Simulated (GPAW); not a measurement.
# Pd (Fm-3m) in GPAW: notebook, part 2 of 2

GPAW 26.7.0. The steps go on from the part before.

## (5) Equation of state, PBE

run.py

```python
import spglib
from ase import Atoms
from ase.eos import EquationOfState
from ase.io import Trajectory, read
from ase.units import GPa
from gpaw import GPAW, PW, setup_paths

setup_paths.insert(0, '.')

atoms = read('Pd.cif')
cell, positions, numbers = spglib.find_primitive(
    (atoms.cell[:], atoms.get_scaled_positions(), atoms.numbers), symprec=1e-4)
atoms = Atoms(numbers, cell=cell, scaled_positions=positions, pbc=True)

traj = Trajectory('eos.traj', 'w')
volumes, energies = [], []
for x in [0.94, 0.96, 0.98, 1.0, 1.02, 1.04, 1.06]:
    a = atoms.copy()
    a.set_cell(atoms.cell * x**(1 / 3), scale_atoms=True)
    calc = GPAW(mode=PW(600),
                xc='PBE',
                kpts={'size': (9, 9, 9), 'gamma': True},
                occupations={'name': 'fermi-dirac', 'width': 0.05},
                setups={'Pd': 'jth'},
                nbands=-9,
                convergence={'density': 1e-05, 'energy': 1e-05},
                maxiter=150,
                txt=f'eos-{x:.2f}.txt')
    a.calc = calc
    energies.append(a.get_potential_energy(force_consistent=True))
    volumes.append(a.get_volume())
    p = -a.get_stress()[:3].mean() / GPa
    calc.write(f'eos-{x:.2f}.gpw')
    traj.write(a)
    print(f'{x:.2f} {volumes[-1]:10.4f} A^3 {energies[-1]:14.6f} eV {p:9.3f} GPa', flush=True)

v0, e0, B = EquationOfState(volumes, energies, eos='birchmurnaghan').fit()
print(f'V0 = {v0:.4f} A^3, E0 = {e0:.6f} eV, B0 = {B / GPa:.2f} GPa')
```

Pd.cif is that of step 2.

Potentials or basis: JTH PAW 2.0, PBE, pw.

Started as:

```sh
OMP_NUM_THREADS=1 python run.py
```

Results (log left out):

```yaml
Equilibrium_volume: 15.26 Å³/atom
Bulk_modulus: 168 GPa
Pressure_derivative_of_the_bulk_modulus: "5.8 (rough: it moves with the points fitted)"
```

Energy against volume, from the lowest point:
| volume (Å³/atom) | energy (meV/atom) |
| --- | --- |
| 13.865 | 83.16 |
| 14.160 | 49.28 |
| 14.455 | 24.99 |
| 14.750 | 9.52 |
| 15.045 | 1.24 |
| 15.340 | 0.00 |
| 15.635 | 4.18 |

Caveat: the program truncates these outside data sets. Zero-point motion and thermal expansion aren't in these numbers.

## (6) Equation of state, r2SCAN+D3(BJ)

run.py

```python
from ase.calculators.mixing import SumCalculator
from ase.eos import EquationOfState
from ase.io import Trajectory, read
from ase.units import GPa
from dftd3.ase import DFTD3
from gpaw import GPAW, PW

atoms = read('POSCAR')

traj = Trajectory('eos.traj', 'w')
volumes, energies = [], []
for x in [0.94, 0.96, 0.98, 1.0, 1.02, 1.04, 1.06]:
    a = atoms.copy()
    a.set_cell(atoms.cell * x**(1 / 3), scale_atoms=True)
    calc = GPAW(mode=PW(600),
                xc='MGGA_X_R2SCAN+MGGA_C_R2SCAN',
                kpts={'size': (9, 9, 9), 'gamma': True},
                occupations={'name': 'fermi-dirac', 'width': 0.05},
                nbands=17,
                convergence={'density': 1e-05, 'energy': 1e-05},
                maxiter=150,
                txt=f'eos-{x:.2f}.txt')
    a.calc = SumCalculator([calc, DFTD3(method='r2scan', damping='d3bj')])
    energies.append(a.get_potential_energy())
    volumes.append(a.get_volume())
    p = -a.get_stress()[:3].mean() / GPa
    calc.write(f'eos-{x:.2f}.gpw')
    traj.write(a)
    print(f'{x:.2f} {volumes[-1]:10.4f} A^3 {energies[-1]:14.6f} eV {p:9.3f} GPa', flush=True)

v0, e0, B = EquationOfState(volumes, energies, eos='birchmurnaghan').fit()
print(f'V0 = {v0:.4f} A^3, E0 = {e0:.6f} eV, B0 = {B / GPa:.2f} GPa')
```

POSCAR

```
Pd
1.0
    0.0000000000      1.9465000000      1.9465000000
    1.9465000000      0.0000000000      1.9465000000
    1.9465000000      1.9465000000      0.0000000000
Pd
1
Direct
    0.0000000000      0.0000000000      0.0000000000
```

Potentials or basis: GPAW PAW data sets (gpaw-data 1.2.1), pw.

Started as:

```sh
OMP_NUM_THREADS=1 python run.py
```

Output:

```text
__  _  _
 | _ |_)|_||  |
 |__||  | ||/\| - 26.7.0

Input parameters:
  mode=PW(ecut=600.0),
  convergence={'density': 1e-05, 'energy': 1e-05},
  kpts=MonkhorstPack(size=(9, 9, 9), gamma=True),
  maxiter=150,
  nbands=17,
  occupations=Occupations(name='fermi-dirac', width=0.05),
  xc=XC(name='MGGA_X_R2SCAN+MGGA_C_R2SCAN')

Diagonalizing LCAO Hamiltonian
Converting LCAO to pw mode

       Pd

Atoms  # Å, Bohr magnetons
|   | symbol |        x |        y |        z |    initial magnetic moments |
|---|--------|----------|----------|----------|-----------------------------|
| 0 |     Pd | 0.000000 | 0.000000 | 0.000000 | ( 0.0000,  0.0000,  0.0000) |

Unit cell  # Å
| periodic |        x |        y |        z |  lengths |    angles |
|----------|----------|----------|----------|----------|-----------|
|      yes | 0.000000 | 1.906764 | 1.906764 | 2.696572 | 60.000000 |
|      yes | 1.906764 | 0.000000 | 1.906764 | 2.696572 | 60.000000 |
|      yes | 1.906764 | 1.906764 | 0.000000 | 2.696572 | 60.000000 |

Number of symmetries: 48
Symmetry operations  # r_c * U_cc + t_c -> r_c
|    | kind |            matrix            |
|----|------|------------------------------|
|  0 |  σ   |  1, 0, 0,  1, 0,-1,  1,-1, 0 |
|  1 |  C2  |  1, 0, 0,  1,-1, 0,  1, 0,-1 |
|  2 |  E   |  1, 0, 0,  0, 1, 0,  0, 0, 1 |
|  3 |  σ   |  1, 0, 0,  0, 0, 1,  0, 1, 0 |
|  4 |  C4  |  1, 0,-1,  1, 0, 0,  1,-1, 0 |
|  5 |  S6  |  1, 0,-1,  1,-1, 0,  1, 0, 0 |
|  6 |  σ   |  1, 0,-1,  0, 1,-1,  0, 0,-1 |
|  7 |  C3  |  1, 0,-1,  0, 0,-1,  0, 1,-1 |
|  8 |  S6  |  1,-1, 0,  1, 0, 0,  1, 0,-1 |
|  9 |  C4  |  1,-1, 0,  1, 0,-1,  1, 0, 0 |
| 10 |  C3  |  1,-1, 0,  0,-1, 1,  0,-1, 0 |
| 11 |  σ   |  1,-1, 0,  0,-1, 0,  0,-1, 1 |
| 12 |  σ   |  0, 1, 0,  1, 0, 0,  0, 0, 1 |
| 13 |  C4  |  0, 1, 0,  0, 1,-1, -1, 1, 0 |
| 14 |  C3  |  0, 1, 0,  0, 0, 1,  1, 0, 0 |
| 15 |  S6  |  0, 1, 0, -1, 1, 0,  0, 1,-1 |
| 16 |  C2  |  0, 1,-1,  1, 0,-1,  0, 0,-1 |
| 17 |  σ   |  0, 1,-1,  0, 1, 0, -1, 1, 0 |
| 18 |  S4  |  0, 1,-1,  0, 0,-1,  1, 0,-1 |
| 19 |  C4  |  0, 1,-1, -1, 1, 0,  0, 1, 0 |
| 20 |  C3  |  0, 0, 1,  1, 0, 0,  0, 1, 0 |
| 21 |  σ   |  0, 0, 1,  0, 1, 0,  1, 0, 0 |
| 22 |  S6  |  0, 0, 1,  0,-1, 1, -1, 0, 1 |
| 23 |  C4  |  0, 0, 1, -1, 0, 1,  0,-1, 1 |
| 24 |  S4  |  0, 0,-1,  1, 0,-1,  0, 1,-1 |
| 25 |  C3  |  0, 0,-1,  0, 1,-1,  1, 0,-1 |
| 26 |  C2  |  0, 0,-1,  0,-1, 0, -1, 0, 0 |
| 27 |  S6  |  0, 0,-1, -1, 0, 0,  0,-1, 0 |
| 28 |  S4  |  0,-1, 1,  1,-1, 0,  0,-1, 0 |
| 29 |  C4  |  0,-1, 1,  0, 0, 1, -1, 0, 1 |
| 30 |  C2  |  0,-1, 1,  0,-1, 0,  1,-1, 0 |
| 31 |  σ   |  0,-1, 1, -1, 0, 1,  0, 0, 1 |
| 32 |  C3  |  0,-1, 0,  1,-1, 0,  0,-1, 1 |
| 33 |  S6  |  0,-1, 0,  0, 0,-1, -1, 0, 0 |
| 34 |  S4  |  0,-1, 0,  0,-1, 1,  1,-1, 0 |
| 35 |  C2  |  0,-1, 0, -1, 0, 0,  0, 0,-1 |
| 36 |  C2  | -1, 1, 0,  0, 1, 0,  0, 1,-1 |
| 37 |  S6  | -1, 1, 0,  0, 1,-1,  0, 1, 0 |
| 38 |  S4  | -1, 1, 0, -1, 0, 1, -1, 0, 0 |
| 39 |  C3  | -1, 1, 0, -1, 0, 0, -1, 0, 1 |
| 40 |  S6  | -1, 0, 1,  0, 0, 1,  0,-1, 1 |
| 41 |  C2  | -1, 0, 1,  0,-1, 1,  0, 0, 1 |
| 42 |  C3  | -1, 0, 1, -1, 1, 0, -1, 0, 0 |
| 43 |  S4  | -1, 0, 1, -1, 0, 0, -1, 1, 0 |
| 44 |  C2  | -1, 0, 0,  0, 0,-1,  0,-1, 0 |
| 45 |  i   | -1, 0, 0,  0,-1, 0,  0, 0,-1 |
| 46 |  σ   | -1, 0, 0, -1, 1, 0, -1, 0, 1 |
| 47 |  C2  | -1, 0, 0, -1, 0, 1, -1, 1, 0 |

BZ-sampling:
  Number of BZ points: 729
  Number of IBZ points: 35

  Monkhorst-Pack size: [9, 9, 9]
  Monkhorst-Pack shift: [0, 0, 0]

K-points  # in reciprocal-cell coordinates
|     |                                coordinates |     weight |
|-----|--------------------------------------------|------------|
|   0 | (  0.00000000,   0.00000000,   0.00000000) | 0.00137174 |
|   1 | (  0.11111111,   0.11111111,   0.00000000) | 0.00823045 |
|   2 | (  0.11111111,   0.11111111,   0.11111111) | 0.01097394 |
|   3 | (  0.22222222,   0.11111111,   0.11111111) | 0.01646091 |
|   4 | (  0.22222222,   0.22222222,   0.00000000) | 0.00823045 |
|   5 | (  0.22222222,   0.22222222,   0.11111111) | 0.03292181 |
|   6 | (  0.22222222,   0.22222222,   0.22222222) | 0.01097394 |
|   7 | (  0.33333333,   0.22222222,   0.11111111) | 0.03292181 |
|   8 | (  0.33333333,   0.22222222,   0.22222222) | 0.03292181 |
|   9 | (  0.33333333,   0.33333333,  -0.33333333) | 0.01646091 |
| ... |                                            |            |
|  34 | (  0.44444444,   0.44444444,   0.44444444) | 0.01097394 |

Plane wave coefficients: 483
Cutoff: 600.0 eV

Spin-components: 1 (collinear spins)
Bands:           17
Projectors:      6
Spin-degeneracy: 2
Datatype:        complex128

Parallelization:
  kpt:    1
  domain: 1
  band:   1

Density:
  Valence electrons: 16.0
  Components: 1
  Grid points: [16 16 16]
  Charge: 0.0  # |e|

Potential:
  Grid points: [16 16 16]

species:
  Pd:
    name:    Palladium
    Z:       46.0
    valence: 16
    core:    30
    charge:  0.0  # [|e|]
    compensation charges:
      type: gauss
      rc: 0.38  # [Å]
      lmax: 2
    cutoffs:
      filter: 2.38  # [Å]
      core: 2.28  # [Å]
    projectors
    | kind |    occ | energy [eV] | rcut [Å] |
    |------|--------|-------------|----------|
    |   5s |  0.000 |      -3.315 |    1.228 |
    |   4p |  6.000 |     -51.209 |    1.360 |
    |   5p |  0.000 |      -0.314 |    1.360 |
    |   4d | 10.000 |      -4.047 |    1.228 |
    |    s |        |      23.896 |    1.228 |
    |    d |        |      23.165 |    1.228 |

    Using partial waves for Pd as LCAO basis

Reference energy: -137227.490718  # eV

eigensolver:
  PPCG
  Converge bands: occupied
  niter=2

density mixing:
  MSR1-Mixer
  Pratt-step length: 0.05
  Maximum mixing coefficient: 0.75
  Old densities: 10
  SVD Regularization: 0.005
  Good broyden scale: 1.0
  Trust region scale: 1.0
  Backstep threshold: 4.0
  History deletion threshold: 6.0
  Fourier metric: weight=20.0, sigma=0.015

occupation numbers:
  Fermi-Dirac:
    width: 0.0500  # eV

poisson solver:
  ecut: 4800.0  # eV

xc functional:
  name: MGGA_X_R2SCAN+MGGA_C_R2SCAN with 2 nearest neighbor stencil

convergence criteria:
- Maximum integral of absolute [dens]ity change: 1e-05 electrons / valence electron
- Maximum [total energy] change in last 3 cyles: 1e-05 eV / valence electron
- Maximum integral of absolute [eigenst]ate change: 4e-08 eV^2 / valence electron
maximum number of iterations: 150

SCF iterations
|iter     | |      energy | eigst |  dens |
|---------|-|-------------|-------|-------|
|iter:   1| |  -21.479874 | +0.00 |       |
|iter:   2| |  -17.281303 | -1.37 | -0.99 |
|iter:   3| |  -17.015781 | -2.29 | -1.14 |
|iter:   4| |  -16.887016 | -2.06 | -1.34 |
|iter:   5| |  -16.891962 | -2.67 | -1.82 |
|iter:   6| |  -16.896050 | -2.75 | -2.23 |
|iter:   7| |  -16.895471 | -5.08 | -2.64 |
|iter:   8| |  -16.895451 | -5.66 | -3.25 |
|iter:   9| |  -16.895451c| -6.23 | -3.69 |
|iter:  10| |  -16.895452c| -7.98c| -4.97 |
|iter:  11| |  -16.895451c| -8.33c| -5.03c|

Converged in 11 steps
Energy contributions relative to reference atoms: (reference = -137227.490718)

Energy contributions:
  Kinetic:           6.584000
  Coulomb:          -9.567459
  Zero:             -0.196251
  External:          0.000000
  Xc:              -13.707842
  Entropy:          -0.015799
  Spinorbit:         0.000000
  ----------------------------
  Free energy:     -16.903351
  Extrapolated:    -16.895451

dipole moment: (-11.288335, -11.288335, -11.288335)  # |e|*Ang

Fermi level: 10.292
Eigenvalues  # (at kpt = [0.000, 0.000, 0.000])
| band index |      eig [eV] | occ [0-2] |
|------------|---------------|-----------|
|          0 |       -40.953 |     2.000 |
|          1 |       -40.953 |     2.000 |
|          2 |       -40.953 |     2.000 |
|          3 |         2.700 |     2.000 |
|          4 |         7.096 |     2.000 |
|          5 |         7.096 |     2.000 |
[... 9 lines left out ...]
|         15 |        43.149 |     0.000 |
|         16 |        43.149 |     0.000 |

No gap
No difference between direct/indirect transitions

Stress tensor  # eV/Ang^3
|         x |         y |         z |
|-----------|-----------|-----------|
| -0.117154 | -0.000000 | -0.000000 |
| -0.000000 | -0.117154 | -0.000000 |
| -0.000000 | -0.000000 | -0.117154 |

# Writing to eos-0.94.gpw (mode='')
```

What came out:

```
Equilibrium volume : 14.76 Å³/atom (rough: see the caveat)
Bulk modulus       : 199 GPa (rough)
```

Energy against volume, from the lowest point:
| volume (Å³/atom) | energy (meV/atom) |
| --- | --- |
| 13.865 | 38.66 |
| 14.160 | 16.57 |
| 14.455 | 4.08 |
| 14.750 | 0.00 |
| 15.045 | 3.31 |
| 15.340 | 13.04 |
| 15.635 | 28.36 |

Caveat: the PAW data sets were made with another functional, which shifts forces and pressure a little.

## (7) Overview

```csv
task,level,potentials or basis,spin,eigensolver,band path,band points,spin axis theta (degrees),spin axis phi (degrees),V0 of scaled cells (Å³/atom),B0 (GPa)
band structure,OLYP,"PAW data sets generated in the run's folder for this functional, pw","SOC, no magnetisation",davidson,"GXWKGLUWLK,UX",60,90,0,-,-
equation of state,PBEsol+D4,"PAW data sets generated in the run's folder for this functional, pw",off,-,-,-,-,-,14.36,217
equation of state,RPBE+D3,"the program's PAW data sets (release 1.2.1) made for this functional, pw",off,-,-,-,-,-,15.02,160
equation of state,PBE,"JTH PAW 2.0, PBE, pw",off,-,-,-,-,-,15.26,168
equation of state,r2SCAN+D3(BJ),"GPAW PAW data sets (gpaw-data 1.2.1), pw",off,-,-,-,-,-,-,-
```

Alike in all rows: cell as given; k mesh 9 × 9 × 9; cutoff (eV) 600; smearing fermi-dirac 0.05 eV.

Caveats: spin-orbit coupling was added after a scalar SCF, so levels and gaps hold it while energy, forces, pressure and moments don't (some runs); this program's spin-orbit splittings come out too wide for heavy elements (some runs); the program truncates these outside data sets (some runs); the PAW data sets were made with another functional, which shifts forces and pressure a little (some runs).

Total energies depend on the potentials used, so only differences within one code and one set of settings carry meaning.
